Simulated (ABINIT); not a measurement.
# TePd: relaxation of cell and atoms with PBEsol

The system is TePd.

```xyz
4
Lattice="4.1521 0.0000 0.0000 -2.0760 3.5958 0.0000 0.0000 0.0000 5.6719" Properties=species:S:1:pos:R:3 pbc="T T T"
Te    2.0761    1.1986    4.2539
Te    0.0000    2.3972    1.4180
Pd    0.0000    0.0000    2.8359
Pd    0.0000    0.0000    0.0000
```

- Program: ABINIT 10.8.3 (patched build)
- Task: relaxation of cell and atoms
- Functional: PBEsol
- Potentials or basis: JTH PAW PBE v2.0
- Cutoff: 599 eV
- k mesh: 5 × 5 × 4
- Occupations: fermi-dirac, width 0.05 eV
- Spin: no spin polarisation
- Cell freedom (optcell): 2
- Cutoff smearing ecutsm (Ha): 0.5
- Optimiser (ionmov): 22
- Force stop (Ha/bohr): 0.0001
- Fine-grid cutoff: 1197.3 eV

The relaxed volume is 21.16 Å³/atom. The relaxed cell is a = 4.170 Å, b = 4.170 Å, c = 5.623 Å, α = 90.00°, β = 90.00°, γ = 120.00°, the space group after relaxing (to 0.05 Å) is P6_3/mmc (No. 194) and the energy gained by relaxing is 0.7 meV/atom. The ionic steps are 10 and the pressure after relaxing is 0.0 GPa. The band gap on the k mesh is none (metal or under the smearing width). The valence electrons inside the program's atomic spheres are Te 3.07; Pd 16.96.

Step by step:
| step | energy change (eV) | largest force (eV/Å) | pressure (GPa) | volume (Å³) |
| --- | --- | --- | --- | --- |
| 1 | 0.0000 | 0.0000 | 0.00 | 84.68 |
| 2 | -0.0004 | 0.0000 | 0.00 | 84.68 |
| 3 | 0.0535 | 0.0000 | 1.49 | 83.65 |
| 4 | -0.0021 | 0.0000 | -0.15 | 84.77 |
| 5 | -0.0022 | 0.0000 | -0.11 | 84.75 |
| 6 | -0.0026 | 0.0000 | -0.09 | 84.72 |
| 7 | -0.0026 | 0.0000 | 0.14 | 84.56 |
| 8 | -0.0026 | 0.0000 | -0.05 | 84.70 |
| 9 | -0.0026 | 0.0000 | -0.04 | 84.68 |
| 10 | -0.0026 | 0.0000 | 0.00 | 84.66 |

Final structure:
```
Te Pd
1.0
     4.16956    0.00000    0.00000
    -2.08478    3.61094    0.00000
     0.00000    0.00000    5.62274
Te Pd
2 2
Direct
  0.66667 0.33333 0.75000
  0.33333 0.66667 0.25000
  0.00000 0.00000 0.50000
  0.00000 0.00000 0.00000
```

Levels at points of the mesh, in eV from the Fermi level:
```csv
k point,band 21,band 22,band 23,band 24,band 25,band 26,band 27,band 28
"(0.00, 0.00, 0.00)",-1.17,-1.17,-0.19,0.47,1.72,1.72,2.22,3.22
"(0.00, 0.00, 0.50)",-1.89,-1.89,0.83,0.83,0.83,0.83,4.46,4.46
```

Wall time 12 min on 1 thread of Arm Neoverse V2, with other jobs on the host, peak memory 0.22 GiB.

Caveat: the PAW data sets were made with another functional, which shifts forces and pressure a little. The run has no spin-orbit coupling, so splittings on Te are missing.
